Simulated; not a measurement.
## Compressing SnAu: a fit and a missing row

SnAu, P6_3/mmc, a = 4.355 Å, c = 5.607 Å. The structure is a COD entry; whether it is the stable form wasn't checked. The program: r2SCAN, PAW, 500 eV, Γ-centred 12×12×8 mesh on 4 atoms, Gaussian smearing 0.10 eV; no spin polarisation. Shape and atoms are relaxed at each volume; pressure is positive in compression.

```tsv
V (Å³/atom)	P (GPa)
21.646	?
22.336	2.79
23.027	0.00
23.718	-2.31
24.409	-4.21
```

Q: Take V0 = 23.027 Å³/atom, fit the third-order Birch–Murnaghan form to the other rows, and predict the missing pressure.

A: With the Eulerian strain f = ½[(V0/V)^(2/3) − 1] and y = P/[3f(1 + 2f)^(5/2)], the form is the line y = B0 + 1.5 B0 (B0′ − 4) f. Rows (f, y): 0.01026, 86.2; -0.00976, 82.9; -0.01906, 81.1. Means f = -0.006187, y = 83.400; Σ(Δf)² = 0.0004490, ΣΔfΔy = 0.07745; the slope is their ratio. y = 84.47 + 172.5 f GPa, so B0 = 84.5 GPa and B0′ = 4 + 2 × (172.5)/(3 × 84.47) = 5.36. At V = 21.646, f = 0.02105, y = 88.10 and P = 6.17 GPa. The run gave 6.16 GPa, so the fit is 0.01 GPa too high, a small miss on the scale of the series. The form still works here, 33 % of the fitted range beyond its end.

Spin–orbit coupling is left out, which can shift energies with elements as heavy as these.

Wall times with 4 atoms in the input, where recorded: r2SCAN fixed-volume relaxation (4 runs), 2.3 to 2.8 min each; r2SCAN cell relaxation, 4.4 min. They ran on one thread of Arm Neoverse V1. The times give a sense of scale, and aren't a controlled comparison. The hosts were shared, so the times are rough. The program was a development build.
